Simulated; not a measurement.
NbIr:

```
CELL_PARAMETERS angstrom
2.85035 0.00000 0.00000
0.00000 2.85035 0.00000
0.00000 0.00000 3.86100
ATOMIC_POSITIONS crystal
Ir 0.00000 0.00000 0.00000
Nb 0.50000 0.50000 0.50000
```

Base run:

- Program: an electronic-structure code
- Functional: r2SCAN
- Potentials or basis: built-in PAW
- Cutoff: 500 eV (not typed: the program's choice for these potentials)
- k mesh: 9 × 9 × 7
- Occupations: fermi-dirac, width 0.05 eV
- Spin: no spin polarisation

Its results: band gap on the k mesh none (metal or under the smearing width); pressure 2.6 GPa.

Task: After a change of settings the same cell gave: band gap on the k mesh none (metal or under the smearing width); pressure 6.2 GPa. Which change was it?
A. functional from r2SCAN to PBE; cutoff from 500 eV (not typed: the program's choice for these potentials) to 250 eV
B. functional from r2SCAN to PBE; cutoff from 500 eV (not typed: the program's choice for these potentials) to 800 eV
C. spin from no spin polarisation to spin-orbit coupling, no magnetisation; potential files from those of the base run to others of the same set

Result: B.

Caveats: spin-orbit coupling is left out, which moves the levels of the heavy elements (some runs); the PAW data sets come from PBE, with cores solved anew for the run's functional, which leaves a small shift of forces and pressure (some runs).

Wall times with 2 atoms in the input: PBE single point (3 runs), 0.56 to 2 s each; r2SCAN band structure, 4.5 s; PBE band structure with spin-orbit coupling, 14 s; r2SCAN band structure with spin-orbit coupling, 30 s. They ran on 2 threads of Arm Neoverse V2. The times give a sense of scale, and aren't a controlled comparison. The hosts were shared, so the times are rough. The program was a development build.
